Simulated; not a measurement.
## Cd₂TeSe: distorted cells

All numbers below come from DFT PBE, scalar-relativistic, plane waves, PAW.

Cutoff 420 eV; k points 9×9×6 on the computed 4-atom cell (Γ-centred); Gaussian smearing, width 0.05 eV; no spin polarisation.

Reference cell:

```xyz
4
Lattice="4.4913 0.0000 0.0000 -2.2456 3.8896 0.0000 0.0000 0.0000 7.3413" Properties=species:S:1:pos:R:3 pbc="T T T"
Cd    2.2456    1.2965    3.5510
Cd    0.0000    0.0000    0.1109
Te    0.0000    0.0000    4.6095
Se    2.2456    1.2965    0.8906
```

Each variant moves atoms of this cell by the vectors given, if any (Å), and then applies a symmetric strain (tensor components, Cartesian axes). The reference cell isn't relaxed at this level. Energies are per atom at zero smearing, counted from the lowest variant. Pressure is positive in compression.

1. strain (xx yy zz yz xz xy, %) -0.32 -0.32 -3.32 0.00 0.00 0.00; moves: Cd1 (0.000, 0.000, -0.013); Cd2 (0.000, 0.000, -0.026); Te3 (0.000, 0.000, -0.060); Se4 (0.000, 0.000, 0.100)
2. strain (xx yy zz yz xz xy, %) -3.36 -3.38 2.63 -2.71 0.00 0.00; moves: Cd1 (0.000, 0.029, -0.072); Cd2 (0.000, 0.042, -0.086); Te3 (0.000, -0.007, 0.015); Se4 (0.000, -0.064, 0.143)
3. strain (xx yy zz yz xz xy, %) -2.87 -2.87 -5.87 0.00 0.00 0.00; moves: Cd1 (0.000, 0.000, 0.054); Cd2 (0.000, 0.000, 0.064); Te3 (0.000, 0.000, -0.074); Se4 (0.000, 0.000, -0.043)
4. strain (xx yy zz yz xz xy, %) -2.24 -2.24 0.76 0.00 0.00 0.00; moves: Cd1 (0.000, 0.000, -0.047); Cd2 (0.000, 0.000, -0.102); Te3 (0.000, 0.000, 0.411); Se4 (0.000, 0.000, -0.262)
5. strain (xx yy zz yz xz xy, %) 1.66 1.66 4.66 0.00 0.00 0.00; moves: Cd1 (0.000, 0.000, 0.028); Cd2 (0.000, 0.000, -0.037); Te3 (0.000, 0.000, -0.022); Se4 (0.000, 0.000, 0.031)
6. strain (xx yy zz yz xz xy, %) 2.26 1.80 0.53 0.32 0.00 0.00; moves: Cd1 (0.000, 0.067, 0.067); Cd2 (0.000, -0.106, -0.102); Te3 (0.000, 0.070, 0.057); Se4 (0.000, -0.031, -0.023)
7. strain (xx yy zz yz xz xy, %) -4.96 -4.96 -1.96 0.00 0.00 0.00; moves: Cd1 (0.000, 0.000, 0.284); Cd2 (0.000, 0.000, -0.382); Te3 (0.000, 0.000, -0.048); Se4 (0.000, 0.000, 0.145)
8. strain (xx yy zz yz xz xy, %) -3.52 -3.52 5.48 0.00 0.00 0.00; moves: Cd1 (0.000, 0.000, -0.089); Cd2 (0.000, 0.000, 0.075); Te3 (0.000, 0.000, -0.011); Se4 (0.000, 0.000, 0.026)

```csv
result,ΔE (meV/atom),P (GPa),largest force (eV/Å),gap on mesh (eV)
A,0.0,-1.70,0.21,0.13
B,11.1,-0.37,0.90,0.40
C,49.4,3.60,1.13,0.10
D,329.8,10.83,3.96,0.85
E,36.8,3.75,1.51,0.37
F,36.6,2.41,0.71,0
G,92.6,8.12,0.62,0.44
H,379.2,6.38,6.81,0.07
```

Which variant gave which result?

A is 5, B is 6, C is 2, D is 7, E is 1, F is 8, G is 3, H is 4.

Spin-orbit coupling is left out, which matters for the bands of heavy elements. An odd mesh misses points on the zone edge, so a gap read on it can be too wide.

Cost: 8 timed runs behind this (PBE single point; inputs of 4 atoms) needed 6.7 to 21 s of wall time each (median 8.3 s), on one thread (processor not recorded). The program was a development build.
